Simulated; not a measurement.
Y2C:

```
Y C
1.0
     1.81242    1.04640    5.98800
    -1.81242    1.04640    5.98800
     0.00000   -2.09280    5.98800
Y C
2 1
Direct
  0.74207 0.74207 0.74207
  0.25793 0.25793 0.25793
  0.00000 0.00000 0.00000
```

Base run:

| Item | Value |
| --- | --- |
| Program | unnamed code |
| Functional | HSE06 form with a typed share of exact exchange |
| Potentials or basis | built-in PAW |
| Cutoff | 420 eV (not typed: the program's choice for these potentials) |
| k mesh | 5 × 5 × 5 |
| Occupations | fermi-dirac, width 0.05 eV |
| Spin | no spin polarisation |

Its results: band gap on the k mesh 0.25 eV, indirect (least direct gap 0.61 eV); pressure 0.2 GPa; largest force 0.301 eV/Å.

**Question.** The run is repeated on the same cell with these changes: screening (1/å) from 0.15 to 0.1. What comes out?

**Answer.** Band gap on the k mesh 0.40 eV, indirect (least direct gap 0.75 eV); pressure 0.3 GPa; largest force 0.284 eV/Å.

Caveats: odd divisions of the mesh miss points on the zone boundary, where band edges often lie, so the gap on the mesh can be too wide; the PAW data sets come from PBE, with cores solved anew for the run's functional, which leaves a small shift of forces and pressure; the thresholds are loose for stress.

A k mesh can miss the band edges.

Run times: of two timed runs behind this (inputs of 3 atoms), the shorter took 21 s of wall time and the longer 22 s, on 2 threads of Intel Xeon 6975P-C (Granite Rapids). Launch command: `dft run input.yaml --threads 2 --pin off --max-ram 5632MiB --backend cpu --events-out ev --progress --plain --runs-dir out`. The hosts were shared, and the program was a development build.
